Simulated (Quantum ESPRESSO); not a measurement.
# LaAs under changes of volume

One of the cells (25.787 Å³/atom); the others are scaled copies at fixed shape and fractional positions:

```xyz
2
Lattice="3.9012 0.0000 0.0000 0.0000 3.9012 0.0000 0.0000 0.0000 3.3887" Properties=species:S:1:pos:R:3 pbc="T T T"
La    0.0000    0.0000    0.0000
As    1.9506    1.9506    1.6944
```

The cell comes from a database or a generator and needn't be the stable form of this composition.

```yaml
Program: Quantum ESPRESSO 7.5
Functional: PBE
Potentials_or_basis: SSSP 1.3 efficiency PBE
Cutoff: 748 eV
Density_cutoff: 5987 eV
k_mesh: 7 × 7 × 8
Occupations: fermi-dirac, width 0.05 eV
Spin: no spin polarisation
```

| volume (Å³/atom) | energy over the lowest point (meV/atom) | pressure (GPa) |
| --- | --- | --- |
| 24.240 | ? | ? |
| 24.755 | 10.79 | 3.2 |
| 25.271 | 2.96 | 1.6 |
| 25.787 | 0.00 | 0.2 |
| 26.303 | 1.44 | -1.1 |
| 26.818 | 6.86 | -2.3 |
| 27.334 | 15.87 | -3.3 |

Q: What does the run at 24.240 Å³/atom give?

A: Energy over the lowest point 23.98 meV/atom; pressure 5.0 GPa.

Worked out: A Birch-Murnaghan fit of order 3 (a polynomial in V^(-2/3)) to the other rows has its minimum at 25.87 Å³/atom with B0 = V·E''(V) = 67 GPa and B' = 4.1 at fixed shape and positions, which overstates the stiffness. It gives 23.99 meV/atom at 24.240 Å³/atom, against the run's 23.98, and -dE/dV = 5.0 GPa, against 5.0.

Energies are extrapolated to zero smearing.

Cost: 7 timed runs behind this (PBE single point; inputs of 2 atoms) took 46 to 63 s of wall time each (median 52 s), on one thread of Intel Xeon Platinum 8488C (Sapphire Rapids). Launch command: `OMP_NUM_THREADS=1 pw.x -in pw.in > pw.out`. The hosts were shared with other jobs, which can slow a run.
